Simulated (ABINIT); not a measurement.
Runs of ABINIT 10.8.3 (patched build) on BaRuO3. Symmetry: Pm-3m, No. 221, cubic system. The conventional cell has a = 4.064 Å, b = 4.064 Å, c = 4.064 Å, α = 90.00°, β = 90.00°, γ = 90.00°. Around Ba (site symmetry m-3m) lie 12 O at 2.87 Å. Ru (site symmetry m-3m) is surrounded by 6 O at 2.03 Å. O (site symmetry 4/mmm) has 2 Ru at 2.03 Å as nearest neighbours. The cell is a database's computed one.

| task | level | potentials or basis | cell | k mesh | cutoff (eV) | cell freedom (optcell) | optimiser (ionmov) | cutoff smearing ecutsm (Ha) | force stop (Ha/bohr) | bands in the sums | gap on the mesh (eV) | pressure (GPa) |
| --- | --- | --- | --- | --- | --- | --- | --- | --- | --- | --- | --- | --- |
| relaxation of cell and atoms | LDA | PseudoDojo NC SR LDA v0.4.1 standard | relaxed | 5 × 5 × 5 | 1197 | 2 | 2 | 0.5 | 2e-05 | - | none | 0.0 |
| single point | LDA | PseudoDojo NC SR LDA v0.4.1 standard | cell relaxed | 5 × 5 × 5 | 1197 | - | - | - | - | - | none | 0.0 |
| optical spectrum | LDA | PseudoDojo NC SR LDA v0.4.1 standard | cell relaxed at zero pressure by an earlier run | 8 × 8 × 8, shifted | 1197 | - | - | 0.5 | - | 28 | - | (a) |
| single point | PBEsol | PseudoDojo NC SR PBEsol v0.4.1 standard | as given | 5 × 5 × 5 | 1034 | - | - | - | - | - | none | -10.4 |
| single point | LDA | PseudoDojo NC SR LDA v0.4.1 standard | as given | 5 × 5 × 5 | 952 | - | - | - | - | - | none | - |

Alike in all rows: no spin polarisation; smearing fermi-dirac 0.05 eV.

Question: Estimate the missing entries.

Answer: (a) -0.8.

Caveats: this set's barium file shifts pressures by 1 GPa against other sets; this release of the barium file is off; the intraband (Drude) term is left out (some runs); spectra need much finer meshes, so this one isn't converged (some runs); independent-particle spectra lack excitons (some runs).

A k mesh can miss the band edges, and the runs leave out spin-orbit coupling on Ba, Ru.

A gap of «none» marks a metal or a gap under the smearing width.

Run times: 5 timed runs behind this (inputs of 5 atoms) took 39 s to 5 min of wall time each (median 51 s), on one thread of Intel Xeon 6975P-C (Granite Rapids). Of these: PBEsol single point, 41 s; LDA single point (2 runs), 39 to 51 s each; LDA cell relaxation, 5 min. Launch command of the longest: `abinit run.abi > log 2>&1`. This isn't a like-for-like benchmark. The hosts were shared, so the times are rough.
